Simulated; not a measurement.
Runs of the program on TiSi. The structure is orthorhombic, space group Amm2 (No. 38). Conventional cell: a = 3.799 Å, b = 3.613 Å, c = 4.279 Å, α = 90.00°, β = 90.00°, γ = 90.00°. Ti (site symmetry mm2) is surrounded by 8 Si at 2.62 to 2.90 Å and 4 Ti at 2.80 Å. Si (site symmetry mm2) has 8 Ti at 2.62 to 2.90 Å and 4 Si at 2.80 Å as nearest neighbours. The cell comes from a database or a generator and needn't be the stable form of this composition.

```csv
level,U,hubbard projectors,double counting,gap on the mesh (eV),pressure (GPa),largest force (eV/Å)
PBEsol+U,Ti d U = 4 eV,ortho-atomic (the default),fll (the default),none,2.3,0.06
PBEsol+U,Ti d U = 5 eV,ortho-atomic (the default),fll (the default),none,4.9,0.08
PBEsol+U,Ti d U = 3 eV,ortho-atomic (the default),fll (the default),none,0.0,0.05
PBEsol+U,Ti d U = 8 eV,ortho-atomic (the default),fll (the default),none,17.8,0.12
PBEsol,-,-,-,none,(c),0.04
PBEsol+U,Ti d U = 2 eV,ortho-atomic (the default),fll (the default),none,-1.8,0.05
PBEsol+U,Ti d U = 1 eV,ortho-atomic (the default),fll (the default),none,(d),0.05
PBEsol+U,Ti d U = 6 eV,ortho-atomic (the default),fll (the default),none,(b),(a)
```

Alike in all rows: task band structure; potentials or basis built-in PAW; no spin polarisation; cell as given; k mesh 7 × 10 × 10; cutoff (eV) 420; smearing fermi-dirac 0.05 eV.

Task: Estimate the missing entries.

Result: (a) 0.09; (b) 8.1; (c) -4.5; (d) -3.2.

Caveats: the PAW data sets come from PBE, with cores solved anew for the run's functional, which leaves a small shift of forces and pressure; U without spin polarisation on a metal has little footing (some runs); the U is typed as a test and isn't derived for this compound (some runs).

A gap of «none» marks a metal or a gap under the smearing width.

Wall-clock times with 2 atoms in the input: PBEsol band structure, 5.2 s; PBEsol+U band structure (7 runs), 5.8 to 7.1 s each. They ran on 2 threads of Arm Neoverse V2. Launch command: `dft run input.yaml --threads 2 --pin off --max-ram 5632MiB --backend cpu --events-out ev --progress --plain --runs-dir out`. This isn't a like-for-like benchmark. The hosts were shared, so the times are rough. The program was a development build.
